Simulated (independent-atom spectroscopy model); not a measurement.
**Electron backscattering and penetration of BaNi₂As₂**

Material: BaNi₂As₂, density 6.665 g/cm³ (from a DFT-relaxed cell). Monte Carlo simulation with 6000 electron tracks, free-atom Dirac elastic cross sections and the Joy-Luo stopping power; no straggling, secondaries or channelling.

Input settings:

```yaml
task: "sem"
elements: ["Ba", "Ni", "As"]
counts: [1, 2, 2]
density: 6.665   # g/cm^3
beam_energy: [2, 7, 20]   # keV
tilt: 0   # deg
```

Beam tilt 0° from the normal.

```csv
beam (keV),backscatter coefficient,mean exit energy / beam energy,depth holding 99 % of tracks (nm),median deposition depth (nm),radius holding 90 % of exits (nm)
2,0.33,0.70,42,13,19
7,0.34,0.71,260,80,130
20,0.35,0.72,1400,420,790
```

Run: 1.1 s of CPU time on 1 thread of Intel(R) Xeon(R) Processor @ 2.60GHz (shared host), peak memory 0.87 GiB.
